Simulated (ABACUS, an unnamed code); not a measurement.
Given: the input of a run of the unnamed code on In2Au.

File input.yaml:

```yaml
crystal:
  lattice:
    - [0.0, 3.251, 3.251]
    - [3.251, 0.0, 3.251]
    - [3.251, 3.251, 0.0]
  atoms:
    - { symbol: Au, position: [0.0, 0.0, 0.0] }
    - { symbol: In, position: [0.75, 0.75, 0.75] }
    - { symbol: In, position: [0.25, 0.25, 0.25] }
kpoints:
  mp_grid: { grid: [7, 7, 7] }
scf:
  occupations: { method: fermi_dirac, width: 0.05 }
hamiltonian:
  xc: pbesol
  pseudopotentials: { kind: all_electron, lapw: { basis_error: 0.001 } }
output:
  forces: true
  stress: true
  eigenvalues: true
  populations: true
```

Potentials or basis: all-electron LAPW, scalar-relativistic.

Run with:

```console
$ dft run input.yaml --threads 2 --pin off --max-ram 8192MiB --backend cpu --events-out ev --progress --plain --runs-dir out
```

Set up the same calculation for ABACUS 3.10.1. Potentials or basis there: PseudoDojo NC SR 0.4.1 PBEsol standard, plane waves, cutoff 1034 eV.

As run (cutoffs and basis follow the program's own potentials, and thresholds, step limits or extra output files can differ):

Contents of INPUT:

```
INPUT_PARAMETERS
suffix              In2Au
calculation         scf
basis_type          pw
pseudo_dir          ./
symmetry            1
dft_functional      pbesol
ecutwfc             76
pseudo_rcut         7
nspin               1
nbands              28
ks_solver           dav
smearing_method     fd
smearing_sigma      0.00367493
scf_thr             1e-08
scf_nmax            100
mixing_type         broyden
mixing_beta         0.7
cal_force           1
cal_stress          1
out_chg             1
out_pot             2
out_elf             1
```

Contents of STRU:

```
ATOMIC_SPECIES
Au 196.9666 Au.upf
In 114.8180 In.upf

LATTICE_CONSTANT
1.8897261246

LATTICE_VECTORS
0.0000000000 3.2510000000 3.2510000000
3.2510000000 0.0000000000 3.2510000000
3.2510000000 3.2510000000 0.0000000000

ATOMIC_POSITIONS
Direct

Au
0.0
1
0.0000000000 0.0000000000 0.0000000000 1 1 1

In
0.0
2
0.7500000000 0.7500000000 0.7500000000 1 1 1
0.2500000000 0.2500000000 0.2500000000 1 1 1
```

Contents of KPT:

```
K_POINTS
0
Gamma
7 7 7 0 0 0
```

Potentials or basis: PseudoDojo NC SR 0.4.1 PBEsol standard, plane waves.

Run with:

```sh
$ OMP_NUM_THREADS=1 mpirun -np 4 abacus > log
```

Both were run:

|  | unnamed code | ABACUS |
| --- | --- | --- |
| Pressure | 1.5 GPa | 1.7 GPa |

Where the unnamed code's input types no cutoff or centring, it takes its own default and a Γ-centred mesh.

Pressure is positive in compression.

Wall-clock times with 3 atoms in the input: PBEsol single point in the unnamed code, 11 s on 2 threads of Arm Neoverse V2. The times give a sense of scale. The hosts were shared with other jobs. The unnamed code was a development build.
